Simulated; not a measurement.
ThSi2: the effect of Hubbard term

Crystal: ThSi2.

```
Th Si
1.0
     3.98500    0.00000    0.00000
    -1.99250    3.45111    0.00000
     0.00000    0.00000    4.22000
Th Si
1 2
Direct
  0.00000 0.00000 0.00000
  0.66667 0.33333 0.50000
  0.33333 0.66667 0.50000
```

Alike in all runs:

- Program: an electronic-structure code
- Task: single point
- Functional: LDA
- Potentials or basis: all-electron LAPW, scalar-relativistic
- Cutoff: 212 eV (chosen from the basis error)
- Basis error allowed: 0.002 eV/atom
- k mesh: 8 × 8 × 6
- Occupations: fermi-dirac, width 0.05 eV
- Spin: no spin polarisation

```tsv
Hubbard term	pressure (GPa)
none	1.5
Th f U = 2 eV	?
Th f U = 3 eV	3.8
Th f U = 4 eV	4.6
Th f U = 5 eV	5.4
Th f U = 6 eV	6.3
Th f U = 8 eV	7.8
```

Q: What does the run with Hubbard term Th f U = 2 eV give?

A: Pressure 2.9 GPa.

Worked out: A straight line through the other rows of the pressure, of slope 0.793 GPa per eV, gives 3.1 GPa, against the run's 2.9.

Caveats: U is the effective U less J, on atomic orbitals that reach past the spheres (some runs); U without spin polarisation on a metal has little footing (some runs); the U is typed as a test and isn't derived for this compound (some runs).

Wall time of the runs with 3 atoms in the input: LDA single point, 3.1 s; LDA+U single point (6 runs), 4.1 to 4.7 s each. They ran on 4 threads of AMD EPYC 7R13 (Zen 3). Each time covers all that its run computed. The hosts were shared, so the times are rough. The program was a development build.
